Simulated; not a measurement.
Convergence of BaO

```
Ba O
1.0
     0.00000    2.75000    2.75000
     2.75000    0.00000    2.75000
     2.75000    2.75000    0.00000
Ba O
1 1
Direct
  0.00000 0.00000 0.00000
  0.50000 0.50000 0.50000
```

Atoms are numbered in the order listed.

The cell is COD entry 5910030, as deposited and not checked against the literature; nothing was relaxed. It differs from other determinations.

No spin–orbit coupling, which matters for the heavy atoms here.

All numbers below come from an electronic-structure code, DFT, PBE, PAW with the program's default frozen-core files, scalar-relativistic.

The runs use a Γ-centred 9×9×9 k mesh, Fermi–Dirac smearing of 0.02 eV, cutoff 420 eV, no spin polarisation. One setting is then changed at a time.

P includes the program's estimate of the Pulay (finite-basis) term, listed apart; without it the pressure would be far more sensitive to the cutoff.

| PAW cutoff (eV) | free energy less the base's (meV/atom) | P (GPa) | Pulay term in P (GPa) | gap on the mesh (eV) |
| --- | --- | --- | --- | --- |
| 420 (base) | 0.0 | 3.02 | 0.29 | 2.052 |
| 150 | 10374 | -1.49 | 162.51 | 2.173 |
| 200 | 3410 | 5.38 | 85.61 | ? |
| 350 | ? | 3.01 | 2.90 | 2.056 |
| 500 | -2.7 | 3.03 | 0.00 | 2.053 |
| 800 | -3.1 | 3.03 | 0.01 | 2.052 |

Task: Fill in "gap on the mesh (eV)" for the row "200".

Result: 1.967.

Task: What belongs in the row "350", column "free energy less the base's (meV/atom)"?

Result: 43.6.

Run times: 6 timed runs behind this (inputs of 2 atoms) took 1.9 to 11 s of wall time each (median 2.4 s), on one thread (processor not recorded). The program was a development build.
